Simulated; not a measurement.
**Spin-resolved density of states of CoTe (P63/mmc)**

The source of the geometry is a structure as deposited in COD (the entry's cell lengths or inner coordinates differ somewhat from later room-temperature determinations); atoms and cell stay fixed.

Functional, mesh and filling: LDA, 9×9×6 k mesh, Fermi–Dirac smearing of 0.08 eV. LAPW is all-electron LAPW. Site moments are integrated in spheres about the atoms. DFT+U (Dudarev's form): U = 3.0 eV on Co d.

The input and its command:

```yaml
crystal:
  lattice:
    - [3.886, 0.0, 0.0]
    - [-1.943, 3.3653747191, 0.0]
    - [0.0, 0.0, 5.36]
  atoms:
    - { symbol: Co, position: [0.0, 0.0, 0.0], spin: 2.0 }
    - { symbol: Co, position: [0.0, 0.0, 0.5], spin: 2.0 }
    - { symbol: Te, position: [0.3333333333, 0.6666666667, 0.25] }
    - { symbol: Te, position: [0.6666666667, 0.3333333333, 0.75] }
magnetization:
  spin_polarized: true
kpoints:
  mp_grid: { grid: [9, 9, 6] }
scf:
  occupations: { method: fermi_dirac, width: 0.08 }
hamiltonian:
  xc: lda
  pseudopotentials: { kind: all_electron, lapw: { basis_error: 0.001 } }
  hubbard: { sites: [{ species: Co, l: d, u_eff: 3 }] }
output:
  forces: true
  stress: true
  eigenvalues: true
  hubbard: { sites: [{ species: Co, l: d }] }
  populations: true
  dos: { projected: true, de: 0.1, e_range: [-10, 8] }
```

Command: `dft run input.yaml --threads 2 --pin off --max-ram 6144MiB --backend cpu --events-out ev --progress --plain --runs-dir out`

Give the density of states by spin, smoothed by a Gaussian of 0.15 eV.


```
E − E_F (eV)  majority (states/eV/cell)  minority (states/eV/cell)
       -7.00                       0.58                       0.30
       -6.60                       1.16                       1.06
       -6.20                       1.22                       1.14
       -5.80                       0.89                       0.72
       -5.40                       1.11                       0.84
       -5.00                       1.96                       0.78
       -4.60                       2.32                       0.87
       -4.20                       2.54                       1.22
       -3.80                       3.38                       1.87
       -3.40                       2.01                       1.86
       -3.00                       3.68                       3.15
       -2.60                       5.36                       2.07
       -2.20                       2.45                       1.55
       -1.80                       1.67                       4.75
       -1.40                       1.56                       3.38
       -1.00                       1.51                       1.66
       -0.60                       1.00                       1.57
       -0.20                       0.68                       0.95
        0.20                       1.12                       0.21
        0.60                       1.14                       1.29
        1.00                       0.96                       1.63
        1.40                       1.19                       1.83
        1.80                       0.51                       1.79
        2.20                       0.02                       1.46
        2.60                       0.02                       1.26
        3.00                       0.11                       0.75
        3.40                       0.38                       0.24
        3.80                       0.90                       0.57
        4.20                       1.24                       1.16
```
Site moments (μB): Co1 1.28, Co2 1.28, Te3 -0.11, Te4 -0.11. Cell moment 2.24 μB.

Löwdin populations of d and f shells (filled inner shells left out):

```
 shell    up  down
Co1 3d  4.65  3.38
Co2 3d  4.65  3.38
```

Further occupied bands lie below the window, the nearest with its top at -11.1 eV.

Spin–orbit coupling is left out although heavy atoms are present. The magnetic state is the one that this cell and start allow. It needn't be the compound's measured order, which may need a larger cell or be absent.

Cost: the run behind this (4 atoms in its input) took 5.4 min (wall time) on 2 threads of Arm Neoverse V2, with a peak memory of 3.3 GiB. The host was shared with other jobs. The program was a development build.
